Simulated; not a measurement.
Input, command and steps of a relaxation.

```yaml
crystal:
  lattice:
    - [1.6803899592, 0.9701735953, 5.3221883414]
    - [-1.6803899592, 0.9701735953, 5.3221883414]
    - [0.0, -1.9403471906, 5.3221883414]
  atoms:
    - { symbol: Ni, position: [0.0, 0.0, 0.0], spin: 1.62 }
    - { symbol: Cl, position: [0.2523318462, 0.2523318462, 0.2523318462], spin: 0.23 }
    - { symbol: Cl, position: [0.7476681538, 0.7476681538, 0.7476681538], spin: 0.23 }
basis:
  ecutwfc: 420
kpoints:
  mp_grid: { grid: [9, 9, 9] }
hamiltonian:
  xc: pbe
  dispersion: d3bj
scf:
  occupations: { method: gaussian, width: 0.02 }
output:
  forces: true
  stress: true
  eigenvalues: true
  populations: true
magnetization:
  spin_polarized: true
relax:
  adjacent_minimum: "off"
  f_tol: 0.01
  max_steps: 30
  cell: { stress_tol: 0.1, fix: [volume] }
```

```bash
dft run input.yaml --threads 1 --pin off --max-ram 2560MiB --backend cpu --events-out ev --progress --plain --runs-dir out
```

Method: DFT PBE+D3(BJ), scalar-relativistic, plane waves, PAW.

The volume is held at 0.88 times that of the relaxed cell.

Of 4 frames 3 are shown, positions in Å and forces in eV/Å; the SCF threshold varies from step to step. Steps run on the plane waves of an earlier cell, with a Pulay correction in the pressure. The basis is chosen afresh for the last frame, the zero of the energies, and at times for earlier ones too; energy and pressure step there, also at an unchanged geometry.

```xyz
3
Lattice="1.6804 0.9702 5.3222 -1.6804 0.9702 5.3222 0.0000 -1.9403 5.3222" Properties=species:S:1:pos:R:3:forces:R:3 pbc="T T T" step=1 free_energy_over_end_meV_per_atom=2.02 pressure_GPa=6.31
Ni    0.0000    0.0000    0.0000    0.0000    0.0000    0.0000
Cl    0.0000    0.0000    4.0289    0.0000    0.0000   -0.2451
Cl    0.0000    0.0000   11.9377    0.0000    0.0000    0.2451
3
Lattice="1.6854 0.9731 5.2905 -1.6854 0.9731 5.2905 0.0000 -1.9462 5.2905" Properties=species:S:1:pos:R:3:forces:R:3 pbc="T T T" step=2 free_energy_over_end_meV_per_atom=0.05 pressure_GPa=5.38
Ni    0.0000    0.0000    0.0000    0.0000    0.0000    0.0000
Cl    0.0000    0.0000    3.9858    0.0000    0.0000   -0.0401
Cl    0.0000    0.0000   11.8856    0.0000    0.0000    0.0401
3
Lattice="1.6864 0.9736 5.2843 -1.6864 0.9736 5.2843 0.0000 -1.9473 5.2843" Properties=species:S:1:pos:R:3:forces:R:3 pbc="T T T" step=4 free_energy_over_end_meV_per_atom=0.00 pressure_GPa=5.21
Ni    0.0000    0.0000    0.0000    0.0000    0.0000    0.0000
Cl    0.0000    0.0000    3.9774    0.0000    0.0000   -0.0005
Cl    0.0000    0.0000   11.8754    0.0000    0.0000    0.0005
```

Time: 52 s on 1 thread of Arm Neoverse V1 (shared host), peak memory 0.44 GiB.

The cell holds one magnetic atom, so it can only be ferromagnetic; an antiferromagnetic order may lie lower.